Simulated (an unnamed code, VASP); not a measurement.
TiO in VASP and in the unnamed code

```
Ti O
1.0
     3.01066    0.00000    0.00000
    -1.50533    2.60731    0.00000
     0.00000    0.00000    3.21597
Ti O
1 1
Direct
  0.66667 0.33333 0.00000
  0.00000 0.00000 0.50000
```

Change from the starting cell: volume scaled by 0.98.

Alike in both runs: task single point; functional PBEsol; k mesh 10 × 10 × 8; occupations fermi-dirac, width 0.05 eV; no spin polarisation.

```csv
,VASP,unnamed code
version,VASP 6.6.1,unnamed code
potentials or method,"VASP PAW PBE potentials, release 64 (Ti_sv, O)",unnamed-code PAW
plane-wave cutoff (eV),520,420
valence electrons in the cell,18,18
```

|  | VASP | unnamed code | unnamed code less VASP |
| --- | --- | --- | --- |
| gap on the k mesh at the Fermi level (eV) | none | none | - |
| pressure (GPa) | -39.4 | -39.6 | -0.15 |
| largest component of the traceless stress (GPa) | 13.70 | 13.66 | -0.042 |

A gap of «none» marks a metal or a gap that the smearing closes.

Caveats: semilocal functionals often make such compounds metallic where correlation or magnetic order opens a gap, which also shifts bond lengths; the cell as given lies far from equilibrium (VASP); the potentials were made for another functional, which shifts forces and pressure (VASP); the pressure holds a Pulay correction of +0.6 GPa for the finite cutoff (unnamed code); the PAW data sets come from PBE, with cores solved anew for the run's functional, which leaves a small shift of forces and pressure (unnamed code).

Cost of the runs:

- unnamed code: 2.9 s of wall time on 1 thread of an Intel Xeon at 2.3 GHz, started by `dft run input.yaml --threads 1 --pin off --max-ram 3584MiB --backend cpu --events-out ev --progress --plain --runs-dir out`.

Each run was timed once on a shared host, so it is rough. A time includes anything else that the run computed. The unnamed code was a development build.
